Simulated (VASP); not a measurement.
The system is CaF2.

```
Ca F
1.0
     3.53250    0.00000    0.00000
     0.00000    4.16744    0.00000
     0.00000    0.00000    5.97778
Ca F
2 4
Direct
  0.00000 0.85503 0.20191
  0.00000 0.14497 0.70191
  0.50000 0.91036 0.48008
  0.00000 0.36682 0.35101
  0.00000 0.63318 0.85101
  0.50000 0.08964 0.98008
```

The cell comes from a database or a generator and needn't be the stable form of this composition.

| Property | Result |
| --- | --- |
| Program | VASP 6.6.1 |
| Task | single point |
| Functional | PBE |
| Potentials or basis | VASP PAW PBE potentials, release 64 (Ca_sv, F) |
| Cutoff | 520 eV |
| k mesh | 8 × 7 × 5 |
| Occupations | fermi-dirac, width 0.05 eV |
| Spin | no spin polarisation |

On this cell: pressure 0.1 GPa; largest force 0.029 eV/Å; band gap on the k mesh 6.26 eV, indirect (least direct gap 6.63 eV).

The same run follows on a disturbed copy (atoms moved at random, drawn with an rms of 0.05 Å):

```
Ca F
1.0
     3.53250    0.00000    0.00000
     0.00000    4.16744    0.00000
     0.00000    0.00000    5.97778
Ca F
2 4
Direct
  0.98084 0.84459 0.19287
  0.99351 0.14605 0.70092
  0.50353 0.92554 0.47802
  0.00322 0.36315 0.34860
  0.99869 0.63005 0.85143
  0.50362 0.09702 0.97436
```

Task: What changes?

Result: The energy moves by +6.1 meV/atom; pressure 0.4 GPa; largest force 0.575 eV/Å; band gap on the k mesh 6.17 eV, indirect (least direct gap 6.50 eV).

Forces in eV/Å, atoms in the order of the input:
```
Ca   0.113  0.261  0.499
Ca   0.108 -0.060 -0.285
F   -0.095 -0.248 -0.025
F   -0.012  0.108 -0.093
F    0.023  0.094 -0.137
F   -0.136 -0.156  0.041
```

Stress tensor (GPa, compression positive):
```
 0.46 -0.13 -0.01
-0.13  0.38 -0.41
-0.01 -0.41  0.39
```

Caveats: an odd mesh through Γ misses points on the zone boundary, where band edges often lie.

Run times: of two timed runs behind this (PBE single point; inputs of 6 atoms), the shorter needed 2.2 min of wall time and the longer 5 min, on one MPI rank of AMD EPYC 9R45 (Zen 5). Launch command: `mpirun -np 1 vasp_std > vasp.out`. The hosts were shared with other jobs, which can slow a run.
